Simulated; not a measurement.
# La3GdBr4O4 (P4mm): melt, quench and glass, part 2 of 3

What does a liquid and a glass of the formula of La3GdBr4O4 (P4mm) look like? Random packing, a short run at 3794 K, a quench and a relaxation.

DFT PBE, scalar-relativistic, plane waves, PAW.

**7. Positions and forces**

Positions (Å) and forces (eV/Å):

```xyz
12
Lattice="7.106 0.000 0.000 0.000 7.106 0.000 0.000 0.000 7.106" Properties=species:S:1:pos:R:3:forces:R:3 pbc="T T T" time_fs=60.0 T=2591 dE=0.9626
Br    1.692    0.878    6.286   -0.371    0.764    0.525
Br    2.261    1.877    2.972   -0.276   -0.273   -1.589
Br    5.035    2.373    5.775    0.232   -0.507   -0.899
Br    3.808    5.195    2.676   -0.220    0.251   -0.116
Gd    2.054    4.196    0.658    1.628   -0.175   -0.223
La    5.746   -0.780    6.063   -1.320    0.206    1.873
La    1.699    4.104    4.488    1.583    0.802    1.213
La    5.808    2.705    2.043   -0.140   -1.985   -0.726
O     7.136    4.281    0.909    0.588    0.224   -0.072
O     3.857    4.988    6.278   -1.536    0.405    0.455
O     5.618    0.803    1.452    0.297    0.931   -0.191
O     7.466    5.573    4.912   -0.466   -0.644   -0.248
12
Lattice="7.106 0.000 0.000 0.000 7.106 0.000 0.000 0.000 7.106" Properties=species:S:1:pos:R:3:forces:R:3 pbc="T T T" time_fs=120.0 T=4982 dE=1.4881
Br    1.832    0.990    6.156   -0.985    0.739   -0.091
Br    2.425    1.897    2.474   -0.429    1.333    0.261
Br    4.863    2.467    5.790    0.323    0.486   -0.584
Br    3.372    5.742    2.961    0.460   -0.484   -0.216
Gd    2.321    4.330    0.680    1.213   -0.803    1.677
La    5.736   -1.094    6.402   -0.830    1.095    1.784
La    1.627    4.148    4.565   -0.191    1.077    1.732
La    5.685    2.703    2.051   -0.558   -4.167   -2.101
O     7.506    4.613    0.353   -2.186   -0.366    0.083
O     3.400    5.256    6.384   -0.294   -0.407   -1.292
O     5.271    0.718    1.349    1.427    3.393    0.983
O     6.941    5.638    4.843    2.052   -1.895   -2.236
12
Lattice="7.106 0.000 0.000 0.000 7.106 0.000 0.000 0.000 7.106" Properties=species:S:1:pos:R:3:forces:R:3 pbc="T T T" time_fs=180.0 T=3738 dE=2.9414
Br    1.497    1.202    5.892   -0.954    0.297    0.322
Br    2.557    2.324    2.856   -0.164    0.986   -0.927
Br    4.721    2.538    6.153    0.143    1.338    0.203
Br    3.340    6.362    3.122   -0.216   -1.773   -0.564
Gd    2.551    4.522    0.536   -1.704    0.069    2.214
La    5.826   -1.353    6.392   -3.039    2.903   -1.859
La    1.374    4.569    4.370   -0.848    2.238   -0.751
La    5.562    2.338    1.806   -0.516   -4.316   -1.708
O     7.323    5.027    0.293    3.398   -2.262    0.936
O     3.310    5.319    6.109   -0.111    0.319   -0.880
O     5.078    0.367    1.039    1.842    2.569    0.685
O     6.656    5.622    3.689    2.169   -2.367    2.330
12
Lattice="7.106 0.000 0.000 0.000 7.106 0.000 0.000 0.000 7.106" Properties=species:S:1:pos:R:3:forces:R:3 pbc="T T T" time_fs=240.0 T=3510 dE=1.0213
Br    1.116    1.295    6.028   -0.264   -1.223   -0.178
Br    2.255    2.481    3.268   -0.218    0.823   -1.326
Br    4.694    2.916    5.912    0.265   -0.773    1.326
Br    3.282    6.210    2.861    0.899    0.553   -1.200
Gd    2.443    4.721    0.665   -1.418   -1.256   -2.428
La    5.760   -1.194    6.246   -0.674    0.056   -0.253
La    1.207    5.031    4.506    0.942   -0.605    0.141
La    5.808    2.150    1.898    0.198    0.681   -0.422
O     7.399    4.396   -0.301    1.102    1.767    0.738
O     3.141    5.120    5.811   -0.781    1.520    2.375
O     6.375    0.560    1.132   -0.637   -1.624   -0.248
O     6.241    5.554    4.086    0.587    0.082    1.476
12
Lattice="7.106 0.000 0.000 0.000 7.106 0.000 0.000 0.000 7.106" Properties=species:S:1:pos:R:3:forces:R:3 pbc="T T T" time_fs=300.0 T=2925 dE=0.3038
Br    0.588    0.904    6.332    0.606    1.058    0.036
Br    2.178    2.611    3.233   -0.825    0.499   -0.933
Br    4.576    2.906    5.845   -0.459    0.269    1.038
Br    3.268    6.355    2.950    1.286    0.464   -2.068
Gd    2.345    4.769    0.649    0.025    0.309   -0.265
La    5.798   -1.353    6.293   -2.968    0.898    3.174
La    1.568    5.257    4.705   -2.218   -0.375   -0.999
La    6.175    2.124    1.769    0.031   -3.469   -1.617
O     7.614    4.396   -0.389    1.377   -0.073    1.307
O     2.855    6.055    6.129    1.288   -1.413    2.210
O     5.822    0.199    1.315    0.011    2.290    0.767
O     6.345    5.986    4.479    1.846   -0.456   -2.650
12
Lattice="7.106 0.000 0.000 0.000 7.106 0.000 0.000 0.000 7.106" Properties=species:S:1:pos:R:3:forces:R:3 pbc="T T T" time_fs=360.0 T=2773 dE=1.6440
Br    0.000    0.885    6.787    1.370    1.303   -0.559
Br    2.171    2.729    2.947   -0.471   -0.397   -0.505
Br    4.079    2.848    6.046    0.188    0.400    0.278
Br    3.210    6.373    2.985    2.618    1.817   -2.664
Gd    2.474    4.642    0.613   -0.176   -1.607    2.646
La    5.662   -1.451    6.496    1.407    0.177   -1.763
La    1.729    5.119    4.490   -4.715   -0.970    3.201
La    6.028    2.266    2.007    0.869    0.895    0.179
O     7.733    4.754   -0.132   -0.790   -0.260   -0.685
O     3.610    6.010    6.887   -0.621    0.981   -1.440
O     5.007    0.803    1.742   -0.623   -0.972   -0.078
O     6.886    5.913    4.101    0.944   -1.367    1.388
12
Lattice="7.106 0.000 0.000 0.000 7.106 0.000 0.000 0.000 7.106" Properties=species:S:1:pos:R:3:forces:R:3 pbc="T T T" time_fs=420.0 T=3020 dE=1.5930
Br    0.577    1.081    6.766   -0.525   -0.562   -0.326
Br    2.181    2.751    2.751   -0.078   -1.091    0.330
Br    4.168    2.746    6.049   -0.014    0.756    0.480
Br    3.308    6.349    3.102    0.080   -0.643   -0.974
Gd    2.658    4.483    0.684   -3.414    1.572   -0.534
La    5.469   -1.408    6.583    2.265    0.766   -0.580
La    1.515    4.864    4.565   -0.841    0.297    1.774
La    5.993    2.386    2.206    0.142   -1.391   -1.660
O     7.344    4.260    0.448    0.982    1.062   -0.148
O     3.312    6.123    6.410   -0.206   -2.613    0.927
O     4.964    0.766    1.705    1.703    1.660    0.000
O     6.609    5.015    4.305   -0.094    0.185    0.711
12
Lattice="7.106 0.000 0.000 0.000 7.106 0.000 0.000 0.000 7.106" Properties=species:S:1:pos:R:3:forces:R:3 pbc="T T T" time_fs=480.0 T=2204 dE=0.7272
Br    0.805    1.115    6.538   -0.363    0.374   -0.411
Br    1.999    2.532    3.129    0.009   -0.236   -0.524
Br    3.946    3.083    5.892    0.940   -1.513   -0.080
Br    3.253    6.287    3.078    0.496   -0.229   -0.843
Gd    2.500    4.572    0.790    0.180    0.339    1.141
La    5.731   -1.604    6.526   -1.027    2.115   -1.339
La    1.391    4.917    4.623    0.113    1.196    0.993
La    6.213    2.483    2.294   -0.033   -0.359   -0.460
O     7.674    5.051    0.390   -0.981   -1.153   -0.385
O     3.382    5.658    6.465    0.044    0.874    0.247
O     5.606    0.853    1.673   -0.351   -0.366   -0.003
O     6.472    5.429    4.194    0.972   -1.042    1.663
```

**8. The quench, with velocities drawn anew**

input.yaml

```yaml
crystal:
  lattice:
    - [7.1059092806, 0.0, 0.0]
    - [0.0, 7.1059092806, 0.0]
    - [0.0, 0.0, 7.1059092806]
  atoms:
    - { symbol: Br, position: [0.1132393895, 0.1568620671, 0.9200976899] }
    - { symbol: Br, position: [0.2813057355, 0.3563626015, 0.4403201966] }
    - { symbol: Br, position: [0.5553728289, 0.433843186, 0.8291525834] }
    - { symbol: Br, position: [0.4577573228, 0.8847853859, 0.4330918245] }
    - { symbol: Gd, position: [0.3518064009, 0.6433453451, 0.1111720566], spin: 7.48 }
    - { symbol: La, position: [0.8065318816, 0.7742613189, 0.9183588755] }
    - { symbol: La, position: [0.1957096476, 0.6919349773, 0.6506424507] }
    - { symbol: La, position: [0.8743440606, 0.3493602384, 0.32288123] }
    - { symbol: O, position: [0.0799936961, 0.7108520651, 0.0549187399] }
    - { symbol: O, position: [0.4759678863, 0.7962518261, 0.9097910357] }
    - { symbol: O, position: [0.7888686408, 0.1200825164, 0.2354615506] }
    - { symbol: O, position: [0.9107585181, 0.7640439337, 0.5902702547] }
basis:
  ecutwfc: 420
kpoints:
  mp_grid: { grid: [1, 1, 1] }
hamiltonian:
  xc: pbe
scf:
  occupations: { method: gaussian, width: 0.1 }
  lower_state_search: "off"
  convergence: { dr2_threshold: 1.0e-06 }
output:
  forces: true
  stress: true
  eigenvalues: true
  populations: true
magnetization:
  spin_polarized: true
md:
  timestep: 2.0
  n_steps: 240
  ensemble: nvt_langevin
  friction: 0.04
  temperature: 3794
  initial_velocities: maxwell_boltzmann
  seed: 844961
  temperature_schedule: [{ n_steps: 240, end_temperature: 300 }]
```

Started as:

```
$ dft run input.yaml --threads 8 --pin off --max-ram 14336MiB --backend cpu --events-out ev --progress --plain --runs-dir out
```

Standard output, cut to the lines that bear on the results:

```text
Warning: md: disabling space-group detection — thermal motion breaks the input geometry's symmetry, so no spatial operation reduces the k-mesh or symmetrises the density; time reversal is kept, so that k and −k are solved as one point where they differ and the mesh holds both, and exact [...]
Warning: scf.convergence.dr2_threshold = 1e-6 eV is looser than this run's default, which is 1e-7 eV or tighter. The error in the forces grows as the threshold's square root, so leave the key out unless less accurate forces are enough
Warning: output.stress: scf.convergence.dr2_threshold = 1e-6 eV is looser than the 1.2e-9 eV advised for a printed stress (1e-10 eV for each atom of the cell: 12). What an SCF threshold leaves in a stress goes as its square root, and in the free energy as the threshold itself, and one [...]
Warning: RAYON_NUM_THREADS=8 ignored (pool sized by the plan → 8); use --threads N
[...]
md step     7: t =    14.00 fs  T =  4341.2 K (target 3699.4 K)  F+E_penalty+E_count = -41499.75028843 eV  E_kin = 6.733665 eV  P_inst = 5.5921 GPa  (8 SCF iters)
[...]
md step    14: t =    28.00 fs  T =  3255.4 K (target 3597.5 K)  F+E_penalty+E_count = -41499.62834579 eV  E_kin = 5.049495 eV  P_inst = 1.3887 GPa  (9 SCF iters)
[...]
md step    21: t =    42.00 fs  T =  3244.5 K (target 3495.6 K)  F+E_penalty+E_count = -41499.64121711 eV  E_kin = 5.032617 eV  P_inst = 0.0409 GPa  (9 SCF iters)
[...]
md step    28: t =    56.00 fs  T =  2353.8 K (target 3393.6 K)  F+E_penalty+E_count = -41498.39411634 eV  E_kin = 3.650978 eV  P_inst = 4.6943 GPa  (9 SCF iters)
md step    29: t =    58.00 fs  T =  2629.2 K (target 3379.1 K)  F+E_penalty+E_count = -41498.32829734 eV  E_kin = 4.078231 eV  P_inst = 5.2027 GPa  (9 SCF iters)
md step    30: t =    60.00 fs  T =  2691.4 K (target 3364.5 K)  F+E_penalty+E_count = -41498.40062240 eV  E_kin = 4.174758 eV  P_inst = 5.2898 GPa  (9 SCF iters)
```

**9. The log goes on: quench, thermostat set-point from 3794 to 300 K**

Output, continued, cut to the lines that bear on the results:

```text
md step    31: t =    62.00 fs  T =  2298.2 K (target 3350.0 K)  F+E_penalty+E_count = -41498.60327951 eV  E_kin = 3.564859 eV  P_inst = 4.7789 GPa  (9 SCF iters)
[...]
md step    60: t =   120.00 fs  T =  1877.6 K (target 2927.8 K)  F+E_penalty+E_count = -41499.54287885 eV  E_kin = 2.912343 eV  P_inst = 4.5317 GPa  (8 SCF iters)
[...]
md step   118: t =   236.00 fs  T =  1909.0 K (target 2083.4 K)  F+E_penalty+E_count = -41501.64570637 eV  E_kin = 2.961076 eV  P_inst = 4.6848 GPa  (9 SCF iters)
[...]
md step   146: t =   292.00 fs  T =  2230.6 K (target 1675.8 K)  F+E_penalty+E_count = -41501.67158112 eV  E_kin = 3.459945 eV  P_inst = 3.8715 GPa  (9 SCF iters)
md step   147: t =   294.00 fs  T =  2289.9 K (target 1661.2 K)  F+E_penalty+E_count = -41501.62996632 eV  E_kin = 3.551905 eV  P_inst = 4.2148 GPa  (9 SCF iters)
```

**10. The output, continued: quench, thermostat set-point from 3794 to 300 K**

The log, continued, cut to the lines that bear on the results:

```text
md step   148: t =   296.00 fs  T =  1924.9 K (target 1646.6 K)  F+E_penalty+E_count = -41501.57229694 eV  E_kin = 2.985708 eV  P_inst = 4.2617 GPa  (9 SCF iters)
[...]
md step   171: t =   342.00 fs  T =  1304.0 K (target 1311.8 K)  F+E_penalty+E_count = -41502.13174869 eV  E_kin = 2.022595 eV  P_inst = 5.3935 GPa  (8 SCF iters)
[...]
  site symbol       q [e]    m [muB]
     0     Br      7.1557     0.0023
     1     Br      7.1399     0.0080
     2     Br      7.3321    -0.0032
     3     Br      7.1292     0.0000
     4     Gd     17.1925     6.9504
     5     La     10.0656     0.0025
     6     La     10.2815     0.0089
     7     La     10.3468     0.0048
     8      O      6.6585    -0.0001
     9      O      6.4917     0.0214
    10      O      6.4509     0.0005
    11      O      6.4929     0.0007
  spilling = 0.002548 (of n_electrons = 103.000000)
```

Run time: 4.3 min. Hardware: 8 threads of Arm Neoverse V2, shared host; peak memory 0.6 GiB.

**11. The trajectory**

One step in 10; energies are changes from step 0; msd is the mean square displacement from the start, the centre of mass held:

| time (fs) | T (K) | potential energy change (meV/atom) | pressure (GPa) | msd La (Å²) | msd O (Å²) | msd Br (Å²) | msd Gd (Å²) |
| --- | --- | --- | --- | --- | --- | --- | --- |
| 0.0 | 3478 | 0.0 | 2.8 | 0.000 | 0.000 | 0.000 | 0.000 |
| 20.0 | 3076 | 95.8 | 4.0 | 0.017 | 0.128 | 0.046 | 0.005 |
| 40.0 | 3467 | 72.9 | 0.0 | 0.065 | 0.416 | 0.097 | 0.012 |
| 60.0 | 2691 | 183.0 | 5.3 | 0.165 | 0.634 | 0.118 | 0.022 |
| 80.0 | 3761 | 117.1 | 5.0 | 0.310 | 0.776 | 0.121 | 0.047 |
| 100.0 | 2991 | 76.8 | 4.0 | 0.374 | 0.670 | 0.166 | 0.054 |
| 120.0 | 1878 | 87.8 | 4.5 | 0.407 | 0.448 | 0.249 | 0.067 |
| 140.0 | 3152 | 58.0 | 3.1 | 0.398 | 0.361 | 0.398 | 0.103 |
| 160.0 | 2712 | 75.2 | 4.8 | 0.418 | 0.305 | 0.414 | 0.164 |
| 180.0 | 1784 | 24.2 | 3.8 | 0.389 | 0.249 | 0.397 | 0.225 |
| 200.0 | 1680 | -42.2 | 4.3 | 0.404 | 0.183 | 0.390 | 0.240 |
| 220.0 | 1726 | -95.5 | 2.7 | 0.464 | 0.184 | 0.364 | 0.237 |
| 240.0 | 1673 | -83.9 | 5.1 | 0.520 | 0.214 | 0.352 | 0.238 |
| 260.0 | 2661 | -159.6 | 1.3 | 0.572 | 0.416 | 0.337 | 0.307 |
| 280.0 | 2590 | -82.7 | 2.2 | 0.660 | 0.737 | 0.327 | 0.350 |
| 300.0 | 1771 | -68.8 | 4.3 | 0.784 | 0.682 | 0.326 | 0.318 |
| 320.0 | 1992 | -80.7 | 4.2 | 0.841 | 0.720 | 0.407 | 0.285 |
| 340.0 | 1098 | -126.1 | 5.4 | 0.810 | 0.830 | 0.423 | 0.314 |
| 360.0 | 1833 | -176.6 | 2.7 | 0.783 | 0.706 | 0.384 | 0.330 |
| 380.0 | 1153 | -240.5 | 1.7 | 0.751 | 0.570 | 0.376 | 0.320 |
| 400.0 | 1206 | -253.3 | 2.5 | 0.770 | 0.585 | 0.347 | 0.269 |
| 420.0 | 1083 | -266.2 | 3.5 | 0.813 | 0.594 | 0.330 | 0.225 |
| 440.0 | 701 | -214.8 | 6.1 | 0.813 | 0.526 | 0.350 | 0.229 |
| 460.0 | 522 | -246.5 | 5.2 | 0.824 | 0.649 | 0.358 | 0.240 |
| 480.0 | 374 | -273.6 | 3.3 | 0.820 | 0.625 | 0.357 | 0.250 |

time (fs), T (K) and a bar:
```
      0.0       3478 ########################
     20.0       3076 #####################
     42.0       3245 ######################
     62.0       2298 ###############
     84.0       4255 ##############################
    104.0       2187 ##############
    126.0       3689 ##########################
    146.0       3644 #########################
    166.0       2174 ##############
    188.0       1591 #########
    208.0       3093 #####################
    230.0       2493 ################
    250.0       2658 ##################
    272.0       1997 #############
    292.0       2231 ##############
    314.0       1915 ############
    334.0       1558 #########
    354.0       1820 ###########
    376.0       1180 ######
    396.0        865 ####
    418.0        986 #####
    438.0        609 ##
    460.0        522 #
    480.0        374
```

Pair distribution over the second half of the run:

| r (Å) | g Br–Br | g Br–O | g O–O |
| --- | --- | --- | --- |
| 0.68 | 0.00 | 0.00 | 0.00 |
| 0.84 | 0.00 | 0.00 | 0.00 |
| 1.00 | 0.00 | 0.00 | 0.00 |
| 1.16 | 0.00 | 0.00 | 0.00 |
| 1.32 | 0.00 | 0.00 | 0.00 |
| 1.48 | 0.00 | 0.00 | 0.00 |
| 1.64 | 0.00 | 0.00 | 0.00 |
| 1.80 | 0.00 | 0.00 | 0.00 |
| 1.96 | 0.00 | 0.00 | 0.00 |
| 2.12 | 0.00 | 0.00 | 0.00 |
| 2.28 | 0.00 | 0.00 | 0.00 |
| 2.44 | 0.00 | 0.00 | 0.08 |
| 2.60 | 0.00 | 0.15 | 0.28 |
| 2.76 | 0.00 | 0.26 | 0.75 |
| 2.92 | 0.00 | 1.29 | 2.58 |
| 3.08 | 0.83 | 1.33 | 1.06 |
| 3.24 | 2.15 | 1.89 | 2.28 |
| 3.40 | 1.28 | 2.26 | 1.56 |

First peaks of g(r) that rise above 1 (not always the tallest), and, where a minimum follows, the mean number of second-named atoms round a first-named one up to the next minimum:

| pair | peak (Å) | height | minimum (Å) | neighbours |
| --- | --- | --- | --- | --- |
| O–O | 2.92 | 2.6 | - | - |

**12. Positions and forces**

Positions (Å) and forces (eV/Å):

```xyz
12
Lattice="7.106 0.000 0.000 0.000 7.106 0.000 0.000 0.000 7.106" Properties=species:S:1:pos:R:3:forces:R:3 pbc="T T T" time_fs=60.0 T=2691 dE=2.1955
Br    1.000    1.088    6.455   -0.403   -0.450   -0.796
Br    1.892    2.711    3.347    0.547   -1.365   -1.598
Br    3.994    3.174    6.013    1.556   -2.237   -0.606
Br    3.805    6.293    3.356   -0.371   -0.583   -0.349
Gd    2.629    4.414    0.741   -3.794   -5.226    8.730
La    5.487    5.570    6.458    3.112    0.249   -1.817
La    1.555    4.776    5.063   -2.762    1.425   -1.895
La    6.217    2.422    1.899    0.474    2.995    0.016
O     0.447    4.157    0.133   -0.007    1.213    0.528
O     2.801    5.729    6.709    2.611    6.014   -3.831
O     6.404    0.666    1.654   -0.619   -3.519   -0.131
O     6.517    4.615    4.539   -0.344    1.484    1.749
12
Lattice="7.106 0.000 0.000 0.000 7.106 0.000 0.000 0.000 7.106" Properties=species:S:1:pos:R:3:forces:R:3 pbc="T T T" time_fs=120.0 T=1878 dE=1.0533
Br    0.930    1.109    6.717    0.097   -0.116   -0.791
Br    1.969    2.834    3.206    0.255   -0.829   -0.072
Br    4.368    2.546    6.517   -0.701    0.139   -0.314
Br    3.267    6.419    3.695    0.379   -0.104   -1.756
Gd    2.748    4.272    0.999   -1.223    0.976    1.664
La    5.328    5.431    6.444    6.339    0.791    0.019
La    1.557    4.780    5.287   -2.033    0.169   -1.103
La    6.206    2.467    1.646    1.530   -1.681    0.742
O     0.827    4.316    0.486    0.446    0.083   -0.033
O     3.476    5.814    6.397   -4.732   -0.700    1.698
O     6.229    0.561    1.809   -0.851    0.628    0.287
O     6.529    4.502    4.859    0.494    0.646   -0.342
12
Lattice="7.106 0.000 0.000 0.000 7.106 0.000 0.000 0.000 7.106" Properties=species:S:1:pos:R:3:forces:R:3 pbc="T T T" time_fs=180.0 T=1784 dE=0.2901
Br    0.760    1.008    6.830    0.753   -0.700   -1.252
Br    1.551    2.767    3.551    1.009   -2.635   -1.462
Br    4.299    2.048    6.607   -0.124    1.479    0.325
Br    3.098    6.371    3.515    0.384    0.252   -0.499
Gd    2.638    4.469    1.491   -0.546    0.288   -1.651
La    5.449    5.366    6.319   -1.300    1.407    1.965
La    1.412    4.743    5.226   -0.234    1.690    1.988
La    6.431    2.311    1.717   -1.391   -3.013   -0.253
O     0.811    4.407    0.722   -1.344   -0.562   -0.232
O     2.982    5.154    6.518    2.802    0.300    1.669
O     5.826    0.333    1.711    0.130    1.766    0.276
O     6.335    4.828    4.654   -0.139   -0.272   -0.877
12
Lattice="7.106 0.000 0.000 0.000 7.106 0.000 0.000 0.000 7.106" Properties=species:S:1:pos:R:3:forces:R:3 pbc="T T T" time_fs=240.0 T=1673 dE=-1.0066
Br    1.046    0.932    6.825   -0.312   -0.769   -0.568
Br    1.308    2.408    3.618    0.346   -0.461   -0.748
Br    3.961    2.228    6.690    0.739    1.008    0.099
Br    3.490    6.247    3.428   -0.410   -0.252    0.656
Gd    2.376    4.560    1.467   -1.845   -1.675    3.543
La    5.480    5.523    6.338   -2.388    1.792    4.182
La    1.397    4.683    5.282    2.660    0.315    0.809
La    6.297    2.067    1.516   -0.883   -2.205   -0.091
O     0.617    4.528    0.298   -2.142   -0.586   -0.065
O     3.026    5.160    6.990    3.015    2.055   -4.378
O     5.598    0.183    1.624    0.643    1.146   -0.731
O     6.484    5.098    4.760    0.576   -0.369   -2.707
12
Lattice="7.106 0.000 0.000 0.000 7.106 0.000 0.000 0.000 7.106" Properties=species:S:1:pos:R:3:forces:R:3 pbc="T T T" time_fs=300.0 T=1771 dE=-0.8262
Br    1.077    0.789    6.428    0.199   -0.560   -0.425
Br    1.431    2.299    3.624    0.132    0.692   -0.886
Br    3.936    2.451    6.821   -0.033    0.957    0.464
Br    3.424    6.208    3.211   -0.563   -0.214    0.489
Gd    2.212    4.445    1.485    2.071    0.598    0.125
La    5.735    5.610    6.455   -3.756   -1.076    2.155
La    1.402    4.712    5.521    1.733    0.928   -1.795
La    6.412    1.865    1.289    0.142    0.670    0.463
O     0.456    4.008    0.425   -0.478    0.159   -0.398
O     2.972    5.620    6.908   -1.293   -2.301    0.142
O     5.836    0.082    0.723   -0.614    0.787    1.897
O     6.084    5.244    4.611    2.460   -0.641   -2.233
12
Lattice="7.106 0.000 0.000 0.000 7.106 0.000 0.000 0.000 7.106" Properties=species:S:1:pos:R:3:forces:R:3 pbc="T T T" time_fs=360.0 T=1833 dE=-2.1197
Br    1.242    0.785    6.452   -1.009   -0.713    0.649
Br    1.367    2.304    3.681   -0.082   -0.045   -1.058
Br    3.994    2.445    6.823   -0.165    1.189   -0.022
Br    3.465    6.183    3.358   -0.480   -0.685    0.124
Gd    2.188    4.223    1.528   -0.277    0.388   -0.626
La    5.550    5.690    6.628   -0.786   -2.226   -2.488
La    1.420    4.762    5.303   -0.189    1.286   -0.306
La    6.319    1.766    1.235    2.131    2.502    0.781
O     0.330    3.988    0.173   -0.201    0.460    0.861
O     2.828    5.335    7.142    0.677   -0.174   -0.878
O     5.349    0.143    0.863   -0.550   -1.146    0.838
O     6.569    5.639    4.537    0.930   -0.837    2.126
12
Lattice="7.106 0.000 0.000 0.000 7.106 0.000 0.000 0.000 7.106" Properties=species:S:1:pos:R:3:forces:R:3 pbc="T T T" time_fs=420.0 T=1083 dE=-3.1950
Br    1.068    0.781    6.641    0.507   -0.351    0.208
Br    1.165    2.294    3.708    0.153    0.198   -0.818
Br    4.219    2.607    6.608   -0.013    0.064   -0.081
Br    3.423    5.869    3.284    0.036    0.255    0.839
Gd    2.172    4.283    1.450    0.016   -0.991    0.861
La    5.243    5.767    6.559    1.054    0.063    0.043
La    1.445    4.749    5.410   -0.952    0.533   -1.094
La    6.357    1.836    1.341   -0.387   -0.183    0.284
O     0.387    4.051    0.375   -0.369    0.294    0.109
O     3.059    5.195    7.006   -0.834    0.731   -0.440
O     5.300    0.064    1.183    0.641    0.206   -0.237
O     6.732    5.798    4.915    0.149   -0.819    0.326
12
Lattice="7.106 0.000 0.000 0.000 7.106 0.000 0.000 0.000 7.106" Properties=species:S:1:pos:R:3:forces:R:3 pbc="T T T" time_fs=480.0 T=374 dE=-3.2835
Br    1.155    0.755    6.680    0.732   -0.328   -0.628
Br    1.075    2.385    3.566    0.463   -0.152    0.307
Br    4.248    2.509    6.384   -0.133    0.559    0.353
Br    3.384    5.699    3.401    0.558    0.620    0.361
Gd    2.189    4.215    1.459   -1.088   -1.047   -0.501
La    5.181    5.687    6.581    0.464   -0.530    0.138
La    1.372    4.826    5.331   -0.766    0.147    0.813
La    6.470    1.791    1.317   -1.197    0.562   -0.414
O     0.283    3.968    0.334    0.535    0.293    0.518
O     2.864    5.412    7.167    0.089   -0.023   -1.121
O     5.542   -0.035    1.095   -0.045   -0.025    0.263
O     6.555    5.551    4.883    0.387   -0.077   -0.090
```

[end of part 2 of 3]
